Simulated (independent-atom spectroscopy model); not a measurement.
**Data sheet for LiH₂N from an independent-atom model**

Density 1.173 g/cm³ (from a cell in the Crystallography Open Database); formula mass 23.0 g/mol; mass fractions Li 30.2 %, H 8.8 %, N 61.0 %.

**Photoelectron survey.** Simulated without chemical shifts from Dirac-Slater cross sections, dipole angular factors and TPP-2M paths; analyser transmission is flat. The TPP-2M gap parameter is set to 0, which shortens the paths if the solid is an insulator. At this photon energy non-dipole terms are ignored and TPP-2M is extrapolated. Listed are full shells bound by more than 14 eV, with kinetic energy above 150 eV and area above 1 % of the strongest (a doublet is listed only if both partners pass the cuts on binding and kinetic energy, and then whole if its stronger partner passes 1 %); Auger lines and the 2s levels of N, O and F are left out, and shallow levels are bands in real solids.

Conditions: photon energy 5414.7 eV, 90° between source and analyser.

```
binding energy (eV)  assignment  relative intensity
               54.7       Li 1s                 2.4
              401.6        N 1s               100.0
```

**X-ray optical constants.** Calculated from Henke scattering factors for independent atoms, n = 1 − δ + iβ; rough below about 100 eV and near edges. The attenuation length counts photoabsorption alone, and no critical angle is given where β exceeds 0.3 δ.

```tsv
hν (eV)	δ	β	attenuation length (μm)	critical angle (°)
114	1.721e-02	5.209e-03	0.166	–
308	2.258e-03	1.530e-04	2.09	3.85
2110	5.834e-05	1.392e-06	33.6	0.619
2240	5.169e-05	1.101e-06	40.0	0.583
2984.3	2.895e-05	3.531e-07	93.6	0.436
5414.7	8.726e-06	3.156e-08	577	0.239
6403.8	6.230e-06	1.581e-08	974	0.202
8047.8	3.939e-06	6.120e-09	2000	0.161
12398.4	1.657e-06	9.887e-10	8050	0.104
22162.9	5.181e-07	8.191e-11	54400	0.0583
```

The total electron density is 0.369 per Å³.

**Electron-excited X-ray lines.** Calculated thin-foil intensities (RBEB ionisation, xraylib yields and rates) for an ideal detector. Only a fixed set of main lines is modelled (Kα, Kβ; from Sc Lℓ, Lη, Lα, Lβ1-4,6,15, Lγ1-3; from Gd Mα and Mβ, which are rough), and Siegbahn partners within 80 eV are merged at their weighted mean. Lines under 0.5 % are left out.

Conditions: 200 keV beam, spectrum up to 40 keV.

| energy (keV) | assignment | relative intensity |
| --- | --- | --- |
| 0.392 | N Kα1,2 | 100.0 |
